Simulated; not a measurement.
# TaIn2Se2: a series of runs

The runs below take TaIn2Se2 through band structure, with PBE.

Program: an electronic-structure code. These are calculated values, not measurements. Logs are shortened: lines on timing, memory, paths and dates and some standing lists are left out, and cuts for length are marked.

## (1) The cell of the first run

The cell holds a slab with vacuum, 5 atoms: a = 3.441 Å, b = 3.441 Å, c = 24.348 Å, α = 90.00°, β = 90.00°, γ = 120.00°.

## (2) Band structure, PBE (the (0 0 1) slab of TaInSe2, cut from the database cell, not relaxed)

File input.yaml:

```yaml
crystal:
  lattice:
    - [3.4409792069, 0.0, 0.0]
    - [-1.7204896035, 2.979975407, 0.0]
    - [0.0, 0.0, 24.34789598]
  atoms:
    - { symbol: In, position: [0.33333333, 0.66666666, 0.30803483] }
    - { symbol: Se, position: [0.33333333, 0.66666666, 0.4320148478] }
    - { symbol: Ta, position: [0.66666667, 0.33333334, 0.5] }
    - { symbol: Se, position: [0.33333333, 0.66666666, 0.5679851522] }
    - { symbol: In, position: [0.33333333, 0.66666666, 0.69196517] }
hamiltonian:
  xc: pbe
  pseudopotentials: { kind: nc, source: spms }
kpoints:
  mp_grid: { grid: [9, 9, 1] }
  band_path:
    path:
      - [0.0, 0.0, 0.0]
      - [0.5, 0.0, 0.0]
      - [0.3333333333, 0.3333333333, 0.0]
      - [0.0, 0.0, 0.0]
    npoints: 14
scf:
  occupations: { method: fermi_dirac, width: 0.05 }
  n_extra_bands: 12
output:
  forces: true
  eigenvalues: true
  fatbands: false
efield:
  axis: 3
  dipole_correction: true
  ramp_width: 0.04
```

Potentials or basis: SPMS NC.

On the command line:

```
$ dft run input.yaml --threads 4 --pin off --max-ram 11264MiB --backend cpu --events-out ev --progress --plain --runs-dir out
```

What it wrote:

```text
Warning: RAYON_NUM_THREADS=4 ignored (pool sized by the plan → 4); use --threads N
scf.n_extra_bands = 12 over 36 filled bands (N_el = 71.0): the run solves 48 bands
Engine: dft, aarch64-unknown-linux-gnu
Pseudopotentials: kind: nc
Pseudopotential: In, nc, valence charge 13, recommended cutoff 544.22772491976 eV (normal), In.nc.paw
Pseudopotential: Se, nc, valence charge 16, recommended cutoff 816.3415873796399 eV (normal), Se.nc.paw
Pseudopotential: Ta, nc, valence charge 13, recommended cutoff 462.593566181796 eV (normal), Ta.nc.paw
Functional definition: PBE
  parameter kappa = 0.804
  parameter beta = 0.06672455060314922
  exchange = pbe_x(kappa = kappa, mu = beta*pi^2/3)
  correlation = pbe_c(beta = beta)
Crystal: 5 atoms, lattice volume = 249.664 Å³
Basis set: ecut = 816.3415873796399 eV, 13061 PW (Γ), exchange–correlation on 72×72×480 points (8 copies of the dense FFT grid, shifted against one another)
Bands: 48, of which v1, the nominal top of the filled ones, is band 36 counted from 1 (35 counted from 0)
Symmetry: 6 space group operations
k-points: 12 of 81 (time reversal used)
Non-local potential: In, projectors of the file, l = 0: 2, l = 1: 2, l = 2: 2
Non-local potential: Se, projectors of the file, l = 0: 2, l = 1: 2, l = 2: 2
Non-local potential: Ta, projectors of the file, l = 0: 2, l = 1: 2, l = 2: 2, l = 3: 2
Initial density: superposition of atomic densities (neutral atoms: chi_scale 0, normalization atom)
Initial wavefunctions: pseudopotential atomic-orbital guess
Functional: x = pbe(κ = 0.804, μ = 0.2195149727645171), c = pbe(β = 0.06672455060314922)
SCF iter   1: F=—  HF=-11379.247041 eV  |F-HF|=—  |Δ(HF+E_count)|=         —  Δρ=1.85e-2  dr2=7.06e0  ethr=3.10e-3  p=0.000 e·Å  D=8.24e-14 V/Å  ΔV_dip=-0.00 eV  dr2_dipole=5.85e-5  V_vac-E_F(+/−)=4.97/4.97 eV  ⟨swp⟩=10.0  Hψ=2746  notcnv=0  defer=9
efield: sawtooth ramp at fractional position 0.9800 (placed from the atoms, in the widest stretch of the axis that holds none; the zero of the levels goes with the place), width 0.0400; the density the first Hamiltonian is built on has a dipole p = 0.000 e·Å; the dipole correction subtracts the counter field D = 8.24e-14 V/Å, which shifts the + side's vacuum level by -0.00 eV against the − side's; the planar-averaged density in the ramp window peaks in size at 8.9e-9 e/Å³
preconditioner: auto → LDOS  [insulator: Δε(μ)=0.235 eV  Ē_g=13.249 eV  σ=0.050 eV  W_gap=0.66  n_scr=46 (ndim 8)  ℏωp=15.4 eV  f_vac=0.459  D(μ)=2.58/eV (n_scr^D=10)  ε∞_Penn≈2.4  β→1.0]
SCF iter   2: F=—  HF=-11379.676073 eV  |F-HF|=—  |Δ(HF+E_count)|=   4.29e-1  Δρ=2.17e-2  dr2=2.60e1  ethr=3.10e-3  p=0.000 e·Å  D=1.52e-4 V/Å  ΔV_dip=-0.00 eV  dr2_dipole=9.82e-8  V_vac-E_F(+/−)=2.35/2.35 eV  ⟨swp⟩=3.8  Hψ=1223  notcnv=0  defer=45  recentre
SCF iter   3: F=—  HF=-11378.568943 eV  |F-HF|=—  |Δ(HF+E_count)|=    1.11e0  Δρ=9.03e-3  dr2=2.84e0  ethr=3.10e-3  p=-0.000 e·Å  D=-7.61e-5 V/Å  ΔV_dip=0.00 eV  dr2_dipole=7.19e-5  V_vac-E_F(+/−)=4.35/4.35 eV  ⟨swp⟩=3.0  Hψ=966  notcnv=0  defer=49
SCF iter   4: F=—  HF=-11378.338414 eV  |F-HF|=—  |Δ(HF+E_count)|=   2.31e-1  Δρ=1.93e-3  dr2=3.56e-2  ethr=3.10e-3  p=0.000 e·Å  D=3.45e-5 V/Å  ΔV_dip=-0.00 eV  dr2_dipole=8.56e-7  V_vac-E_F(+/−)=3.47/3.47 eV  ⟨swp⟩=2.1  Hψ=735  notcnv=0  defer=33
SCF iter   5: F=—  HF=-11378.337069 eV  |F-HF|=—  |Δ(HF+E_count)|=   1.35e-3  Δρ=9.88e-4  dr2=2.77e-2  ethr=5.01e-5  p=0.000 e·Å  D=8.81e-5 V/Å  ΔV_dip=-0.00 eV  dr2_dipole=3.67e-6  V_vac-E_F(+/−)=3.43/3.43 eV  ⟨swp⟩=2.0  Hψ=837  notcnv=0  defer=37
SCF iter   6: F=—  HF=-11378.335796 eV  |F-HF|=—  |Δ(HF+E_count)|=   1.27e-3  Δρ=3.42e-4  dr2=5.41e-3  ethr=3.90e-5  p=-0.000 e·Å  D=-1.97e-5 V/Å  ΔV_dip=0.00 eV  dr2_dipole=4.19e-8  V_vac-E_F(+/−)=3.41/3.41 eV  ⟨swp⟩=1.1  Hψ=537  notcnv=0  defer=37
SCF iter   7: F=—  HF=-11378.335528 eV  |F-HF|=—  |Δ(HF+E_count)|=   2.68e-4  Δρ=1.08e-4  dr2=1.07e-4  ethr=7.63e-6  p=0.000 e·Å  D=6.43e-6 V/Å  ΔV_dip=-0.00 eV  dr2_dipole=5.12e-8  V_vac-E_F(+/−)=3.43/3.43 eV  ⟨swp⟩=1.3  Hψ=541  notcnv=0  defer=37
SCF iter   8: F=—  HF=-11378.335549 eV  |F-HF|=—  |Δ(HF+E_count)|=   2.08e-5  Δρ=4.24e-5  dr2=6.31e-5  ethr=1.51e-7  p=-0.000 e·Å  D=-3.62e-6 V/Å  ΔV_dip=0.00 eV  dr2_dipole=6.69e-11  V_vac-E_F(+/−)=3.44/3.44 eV  ⟨swp⟩=2.0  Hψ=700  notcnv=0  defer=37
SCF iter   9: F=—  HF=-11378.335393 eV  |F-HF|=—  |Δ(HF+E_count)|=   1.56e-4  Δρ=1.91e-5  dr2=1.81e-5  ethr=8.89e-8  p=-0.000 e·Å  D=-9.01e-7 V/Å  ΔV_dip=0.00 eV  dr2_dipole=1.48e-8  V_vac-E_F(+/−)=3.44/3.44 eV  ⟨swp⟩=1.0  Hψ=556  notcnv=0  defer=37
SCF iter  10: F=—  HF=-11378.335392 eV  |F-HF|=—  |Δ(HF+E_count)|=   8.38e-7  Δρ=5.90e-6  dr2=1.34e-6  ethr=2.55e-8  p=-0.000 e·Å  D=-2.08e-6 V/Å  ΔV_dip=0.00 eV  dr2_dipole=4.04e-11  V_vac-E_F(+/−)=3.44/3.44 eV  ⟨swp⟩=1.1  Hψ=537  notcnv=0  defer=37
SCF iter  11: F=-11378.335392 eV  HF=-11378.335392 eV  |F-HF|=2.14e-8  |Δ(HF+E_count)|=   3.18e-8  Δρ=1.50e-6  dr2=2.28e-8  ethr=1.41e-10  p=0.000 e·Å  D=1.90e-6 V/Å  ΔV_dip=-0.00 eV  dr2_dipole=2.39e-11  V_vac-E_F(+/−)=3.44/3.44 eV  ⟨swp⟩=15.6  Hψ=3555  notcnv=0
SCF 1 converged in 11 iterations: F = -11378.335392 eV  dr2 = 2.28e-8
NSCF: frozen V_eff on 43 k-points
efield: sawtooth ramp at fractional position 0.9800 (kept from the solve that this one continues, or follows in the run), width 0.0400; the density the first Hamiltonian is built on has a dipole p = 0.000 e·Å; the dipole correction subtracts the counter field D = 1.90e-6 V/Å, which shifts the + side's vacuum level by -0.00 eV against the − side's; the planar-averaged density in the ramp window peaks in size at 6.6e-7 e/Å³
SCF converged after 11 iterations
Free energy (F): -11378.335392 eV
Harris-Foulkes:  -11378.335392 eV  (|F-HF|=2.14e-8)
Internal energy: -11378.323086 eV  (E = F + TS)
E sigma→0 (E₀):  -11378.329239 eV
Entropy (-TS):   -0.012306 eV (-2.461 meV/atom)
Fermi energy:    3.900360 eV
Dipole field:    D = 0.000008 V/Å  (p = 0.000011 e·Å, saw-weighted, corrected)
Work function:   Φ+ = 3.4367 eV   Φ− = 3.4369 eV
Levels:          The Fermi level and band energies are counted from a zero that moves with the ramp; work functions are not
--- Per-component energies (eV) ---
  E_band       = -1437.439435
  E_kinetic    = 5833.363952
  E_local      = -64782.902209  (includes V_loc(G=0)·N_el)
  E_nonlocal   = -3593.574694
  E_hartree    = 31414.671454
  E_xc         = -2515.893179
  E_vxc        = -1723.640723  (∫ρ·V_xc dr)
  E_efield     = 0.000000  (sawtooth field / dipole correction)
  E_vefield    = 0.000000  (∫n·V_field dr)
  E_ewald      = 22266.011591
  E_smearing   = -0.012306  (= −TS)
  E_closure    = -0.000000  (closes the sum)
  Σ components = -11378.335392   (vs F -11378.335392, Δ=0.00e0)
--- Forces (eV/Å), atoms counted from 1 ---
  atom   1  In    -0.00000000    -0.00000000     0.19748244
  atom   2  Se    -0.00000000    -0.00000000    -0.49233707
  atom   3  Ta    -0.00000000    -0.00000000    -0.00000152
  atom   4  Se    -0.00000000    -0.00000000     0.49230913
  atom   5  In     0.00000000    -0.00000000    -0.19746450
  max |Σ_I F_I| component: 1.15e-5 eV/Å
--- Band table (eV; the first three rows and the last of 12) ---
  k-point 0: bands = ["-64.3466", "-44.0674", "-44.0650", "-44.0640", "-44.0640", "-44.0629", "-44.0629", "-44.0230", "-44.0230", "-44.0228", "-44.0228", "-30.8316", "-30.7525", "-30.7525", "-11.0133", "-10.8727", "-10.7616", "-10.7616", "-10.7616", "-10.7616", "-10.7144", "-10.6589", "-10.6589", "-10.6589", "-10.6589", "-9.6972", "-3.6632", "-3.2360", "-1.8338", "0.9781", "1.4969", "1.4969", "2.5196", "2.5196", "3.0691", "4.8249", "5.1687", "6.6948", "6.6948", "6.7531", "6.7531", "7.0628", "7.5402", "8.0157", "8.8089", "9.9970", "10.7327", "11.5474"]
  k-point 1: bands = ["-64.3456", "-44.0673", "-44.0649", "-44.0640", "-44.0640", "-44.0630", "-44.0629", "-44.0230", "-44.0228", "-44.0227", "-44.0225", "-30.8261", "-30.7784", "-30.7584", "-10.9391", "-10.8566", "-10.7673", "-10.7658", "-10.7362", "-10.7362", "-10.6757", "-10.6739", "-10.6622", "-10.6622", "-10.6161", "-9.6270", "-3.4556", "-3.0388", "-1.6303", "0.9026", "0.9205", "1.6203", "2.2113", "2.2405", "3.2261", "4.9026", "4.9051", "6.5865", "6.5935", "6.6157", "7.0158", "7.3667", "7.7763", "8.5758", "9.2678", "10.2242", "10.8782", "10.8880"]
  k-point 2: bands = ["-64.3431", "-44.0670", "-44.0646", "-44.0641", "-44.0639", "-44.0635", "-44.0630", "-44.0229", "-44.0228", "-44.0220", "-44.0219", "-30.8434", "-30.8121", "-30.7733", "-10.8543", "-10.8382", "-10.7650", "-10.7557", "-10.7111", "-10.7108", "-10.6713", "-10.6713", "-10.6703", "-10.6703", "-10.2610", "-9.4379", "-2.8560", "-2.4510", "-1.0851", "-0.2241", "0.4873", "1.6774", "1.6824", "1.9158", "3.3656", "4.5691", "5.1397", "6.4288", "6.7312", "6.9333", "7.6204", "7.8983", "8.0155", "8.0198", "8.4314", "9.3064", "10.4732", "10.8185"]
  k-point 11: bands = ["-64.3370", "-44.0662", "-44.0648", "-44.0643", "-44.0637", "-44.0634", "-44.0634", "-44.0217", "-44.0215", "-44.0215", "-44.0214", "-30.9187", "-30.8878", "-30.7785", "-10.7436", "-10.7436", "-10.7436", "-10.7436", "-10.7108", "-10.7102", "-10.6696", "-10.6696", "-10.6695", "-10.6695", "-9.0574", "-8.8816", "-1.3038", "-1.3037", "-0.7383", "-0.4973", "0.2726", "0.4236", "1.9462", "2.4636", "3.7435", "3.8495", "3.9083", "4.0105", "4.4509", "5.8020", "6.8851", "7.1400", "7.6445", "8.9942", "9.0817", "9.4730", "9.7057", "10.2818"]
```

Run time: 27 s. Hardware: 4 threads of Arm Neoverse V1, shared host; peak memory 1.3 GiB.

Results:

```
Free energy                     : -11378.3354 eV
Largest force                   : 0.492 eV/Å
Band gap on the k mesh          : none (metal or under the smearing width)
Work function of the upper face : 3.44 eV
Work function of the lower face : 3.44 eV
Dipole across the slab          : 0.000 e·Å
```

Forces in eV/Å, atoms in the order of the input:
```
In   0.000  0.000  0.197
Se   0.000  0.000 -0.492
Ta   0.000  0.000  0.000
Se   0.000  0.000  0.492
In   0.000  0.000 -0.197
```

Levels at the corners of the path, in eV from the Fermi level:
| point | band 31 | band 32 | band 33 | band 34 | band 35 | band 36 | band 37 | band 38 | band 39 | band 40 |
| --- | --- | --- | --- | --- | --- | --- | --- | --- | --- | --- |
| Γ | -2.40 | -2.40 | -1.38 | -1.38 | -0.83 | 0.92 | 1.27 | 2.79 | 2.79 | 2.85 |
| M | -3.04 | -2.78 | -1.90 | -1.67 | -1.55 | -1.51 | -0.74 | 2.89 | 2.96 | 3.11 |
| K | -3.63 | -3.48 | -1.95 | -1.44 | -0.16 | -0.05 | 0.01 | 0.11 | 0.55 | 1.90 |
| Γ | -2.40 | -2.40 | -1.38 | -1.38 | -0.83 | 0.92 | 1.27 | 2.79 | 2.79 | 2.85 |

Caveat: spin-orbit coupling is left out, which moves the levels of the heavy elements.

## (3) Band structure, PBE (the (0 0 1) slab of TaInSe2, cut from the database cell, not relaxed)

input.yaml: that of step 2 with these lines changed.

```diff
@@ -13,3 +13,3 @@
   xc: pbe
-  pseudopotentials: { kind: nc, source: spms }
+  pseudopotentials: { kind: nc, accuracy: standard }
 kpoints:
@@ -29,3 +29,3 @@
   eigenvalues: true
-  fatbands: false
+  fatbands: true
 efield:
```

Potentials or basis: PseudoDojo standard (PBE files).

On the command line:

```
$ dft run input.yaml --threads 4 --pin off --max-ram 11264MiB --backend cpu --events-out ev --progress --plain --runs-dir out
```

What it wrote:

```text
[... 72 lines left out ...]
  k-point 1: bands = ["-64.6097", "-44.2884", "-44.2860", "-44.2847", "-44.2846", "-44.2837", "-44.2836", "-44.2525", "-44.2523", "-44.2522", "-44.2521", "-31.0939", "-31.0466", "-31.0266", "-11.2010", "-11.1173", "-11.0307", "-11.0292", "-10.9996", "-10.9996", "-10.9358", "-10.9338", "-10.9221", "-10.9221", "-10.8789", "-9.8933", "-3.7207", "-3.3031", "-1.8958", "0.6381", "0.6553", "1.3547", "1.9462", "1.9753", "2.9608", "4.6374", "4.6399", "6.3207", "6.3281", "6.3497", "6.7483", "7.1022", "7.5113", "8.3152", "9.0072", "9.9591", "10.6103", "10.6202"]
  k-point 2: bands = ["-64.6072", "-44.2880", "-44.2856", "-44.2848", "-44.2846", "-44.2842", "-44.2836", "-44.2524", "-44.2524", "-44.2515", "-44.2514", "-31.1115", "-31.0800", "-31.0415", "-11.1157", "-11.0997", "-11.0279", "-11.0181", "-10.9711", "-10.9708", "-10.9345", "-10.9345", "-10.9304", "-10.9304", "-10.5252", "-9.7040", "-3.1212", "-2.7153", "-1.3506", "-0.4892", "0.2225", "1.4121", "1.4171", "1.6503", "3.0995", "4.3045", "4.8745", "6.1628", "6.4654", "6.6687", "7.3530", "7.6328", "7.7501", "7.7533", "8.1663", "9.0430", "10.2139", "10.5530"]
  k-point 11: bands = ["-64.6011", "-44.2872", "-44.2855", "-44.2849", "-44.2848", "-44.2841", "-44.2841", "-44.2512", "-44.2510", "-44.2509", "-44.2509", "-31.1868", "-31.1560", "-31.0465", "-11.0036", "-11.0036", "-11.0036", "-11.0036", "-10.9711", "-10.9705", "-10.9330", "-10.9330", "-10.9328", "-10.9328", "-9.3229", "-9.1472", "-1.5695", "-1.5689", "-1.0048", "-0.7635", "0.0077", "0.1578", "1.6823", "2.1991", "3.4768", "3.5829", "3.6416", "3.7439", "4.1850", "5.5361", "6.6215", "6.8734", "7.3810", "8.7284", "8.8149", "9.2063", "9.4411", "10.0142"]
```

Run time: 1.7 min. Hardware: 4 threads of Arm Neoverse V1, shared host; peak memory 2.1 GiB.

Results:

* Free energy: -11988.3661 eV
* Largest force: 0.490 eV/Å
* Band gap on the k mesh: none (metal or under the smearing width)
* Work function of the upper face: 3.44 eV
* Work function of the lower face: 3.44 eV
* Dipole across the slab: 0.000 e·Å

Forces on the atoms (eV/Å):
```
In   0.000  0.000  0.198
Se   0.000  0.000 -0.490
Ta   0.000  0.000  0.000
Se   0.000  0.000  0.490
In   0.000  0.000 -0.198
```

Levels at the corners of the path, in eV from the Fermi level:
| point | band 33 | band 34 | band 35 | band 36 | band 37 | band 38 |
| --- | --- | --- | --- | --- | --- | --- |
| Γ | -1.38 | -1.38 | -0.83 | 0.93 | 1.27 | 2.79 |
| M | -1.90 | -1.67 | -1.55 | -1.51 | -0.74 | 2.89 |
| K | -1.95 | -1.43 | -0.16 | -0.05 | 0.01 | 0.11 |
| Γ | -1.38 | -1.38 | -0.83 | 0.93 | 1.27 | 2.79 |

Caveat: spin-orbit coupling is left out, which moves the levels of the heavy elements.

## (4) Band structure, PBE (the (0 0 1) slab of TaInSe2, cut from the database cell, not relaxed)

input.yaml: that of step 3 with these lines changed.

```diff
@@ -13,3 +13,3 @@
   xc: pbe
-  pseudopotentials: { kind: nc, accuracy: standard }
+  pseudopotentials: { kind: nc, accuracy: stringent }
 kpoints:
@@ -29,3 +29,3 @@
   eigenvalues: true
-  fatbands: true
+  fatbands: false
 efield:
```

Potentials or basis: PseudoDojo stringent (PBE files).

On the command line:

```
$ dft run input.yaml --threads 4 --pin off --max-ram 11264MiB --backend cpu --events-out ev --progress --plain --runs-dir out
```

It took 2.3 min on 4 threads of Arm Neoverse V1, shared host; peak memory 5.1 GiB.

The run converged. Its results:

- Free energy: -38089.5718 eV
- Largest force: 0.468 eV/Å
- Band gap on the k mesh: none (metal or under the smearing width)
- Work function of the upper face: 3.44 eV
- Work function of the lower face: 3.44 eV
- Dipole across the slab: 0.000 e·Å

Forces on the atoms (eV/Å):
```
In   0.000  0.000  0.194
Se   0.000  0.000 -0.468
Ta   0.000  0.000  0.000
Se   0.000  0.000  0.468
In   0.000  0.000 -0.194
```

Levels at the corners of the path, in eV from the Fermi level:
```csv
point,band 54,band 55,band 56,band 57,band 58,band 59,band 60,band 61,band 62,band 63
Γ,-2.40,-2.40,-1.37,-1.37,-0.83,0.93,1.27,2.80,2.80,2.85
M,-3.03,-2.78,-1.90,-1.68,-1.55,-1.51,-0.74,2.89,2.96,3.11
K,-3.63,-3.48,-1.96,-1.44,-0.16,-0.05,0.01,0.11,0.55,1.90
Γ,-2.40,-2.40,-1.37,-1.37,-0.83,0.93,1.27,2.80,2.80,2.85
```

Caveat: spin-orbit coupling is left out, which moves the levels of the heavy elements.

(Part 1 of 2 ends here.)
